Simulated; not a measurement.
## Formation energy of Fe2B

Level of theory: DFT, r²SCAN, scalar-relativistic, collinear spin; plane waves to 500 eV with PAW datasets, Γ-centred 10×10×10 mesh, 0.05 eV Gaussian smearing. The datasets are the program's generated set soft_2.

The chain of runs began from a cell as deposited in COD, expanded in volume.

It takes space group I4/mcm (No. 140, tetragonal). Conventional cell: a = 5.094 Å, b = 5.094 Å, c = 4.231 Å, α = 90.00°, β = 90.00°, γ = 90.00°. Fe (site symmetry m2m) is surrounded by 4 B at 2.17 Å and 3 Fe at 2.42 Å. B (site symmetry 422) has 2 B at 2.12 Å and 8 Fe at 2.17 Å as nearest neighbours. (Shells end 15 % past the nearest neighbour.)

The elements were computed in their standard states with the same datasets, cutoff and functional. The compound's run is ferromagnetic, with site spin moments Fe 2.45; B -0.18 μB. Total energies depend on the potentials used, so only differences within one code and one set of settings carry meaning.

Energy of the relaxed cell (6 atoms, smearing extrapolated to zero): -18258.141 eV. Elements, in eV/atom: Fe -4485.894, B -156.554.

What is the formation energy?

[-18258.141 − (4 × -4485.894 + 2 × -156.554)] / 6 = -0.24 eV/atom, or -23 kJ per mole of atoms.

The value is for 0 K, without zero-point energy. A negative value shows stability against the elements alone, not against other compounds or structures.

The run wasn't fully tested for a lower electronic state. Site moments are of spin, integrated over atomic spheres. The moments were started parallel, and the real magnetic order may be another.

Time and hardware: the run behind this (6 atoms in its input, 2 SCF iterations) took 2.4 min on 4 threads of Arm Neoverse N1, with a peak memory of 1.4 GiB. The command was `dft run input.yaml --threads 4 --pin off --max-ram 7168MiB --backend cpu --events-out ev --progress --plain --runs-dir out`. The host was shared, so the time is rough. The program was a development build.
